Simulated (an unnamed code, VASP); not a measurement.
One calculation of LiBr, two programs

Contents of INCAR:

```
PREC = Accurate
ENCUT = 520
EDIFF = 1E-7
ISMEAR = 0
SIGMA = 0.1
LREAL = False
LASPH = True
NELM = 80
ALGO = Fast
ISIF = 2
LWAVE = False
LCHARG = False
GGA = PS
NBANDS = 18
```

File KPOINTS:

```
regular mesh
0
Gamma
  6 6 4
```

File POSCAR:

```
LiBr
1.0
    4.1398709784      0.0000000000      0.0000000000
   -2.0699354892      3.5852334357      0.0000000000
    0.0000000000      0.0000000000      6.6932914900
Li Br
2 2
Direct
    0.6666666700      0.3333333300      0.8768752400
    0.3333333300      0.6666666700      0.3768752400
    0.6666666700      0.3333333300      0.4981227600
    0.3333333300      0.6666666700      0.9981227600
```

Input for the unnamed code:

```yaml
crystal:
  lattice:
    - [4.1398709784, 0.0, 0.0]
    - [-2.0699354892, 3.5852334357, 0.0]
    - [0.0, 0.0, 6.69329149]
  atoms:
    - { symbol: Li, position: [0.66666667, 0.33333333, 0.87687524] }
    - { symbol: Li, position: [0.33333333, 0.66666667, 0.37687524] }
    - { symbol: Br, position: [0.66666667, 0.33333333, 0.49812276] }
    - { symbol: Br, position: [0.33333333, 0.66666667, 0.99812276] }
basis:
  ecutwfc: 420
kpoints:
  mp_grid: { grid: [6, 6, 4] }
hamiltonian:
  xc: pbesol
scf:
  occupations: { method: gaussian, width: 0.1 }
output:
  forces: true
  stress: true
  eigenvalues: true
```

The cell comes from a database or a generator and needn't be the stable form of this composition.

Alike in both runs: task single point; functional PBEsol; k mesh 6 × 6 × 4; occupations gaussian, width 0.1 eV; no spin polarisation.

|  | VASP | unnamed code |
| --- | --- | --- |
| version | VASP 6.6.1 | unnamed code |
| potentials or method | VASP PAW PBE potentials, release 64 (Li_sv, Br) | scalar-relativistic, plane waves, PAW |
| plane-wave cutoff (eV) | 520 | 420 |
| valence electrons in the cell | 20 | 20 |

```csv
,VASP,unnamed code,unnamed code less VASP
gap on the k mesh at the Fermi level (eV),4.82,4.82,-0.003
least direct gap on the mesh (eV),4.82,4.82,-0.003
```

 A hybrid or GW would open this gap; PBEsol tends to underestimate it. A k mesh can miss the band edges.

Run times:

|  | unnamed code | VASP |
| --- | --- | --- |
| wall time | 1.7 s | not given |
| run on | 2 threads | 1 core |
| processor | Arm Neoverse V1 | Intel Xeon 6975P-C (Granite Rapids) |
| launch command | `dft run input.yaml --threads 2 --pin off --max-ram 5120MiB --backend cpu --events-out ev --progress --plain --runs-dir out` | `mpirun -np 1 vasp_std > vasp.out` |

Each run was timed once on a shared host, so it is rough. A run may also have computed things that aren't shown. The unnamed code was a development build. These times show the scale of the cost.
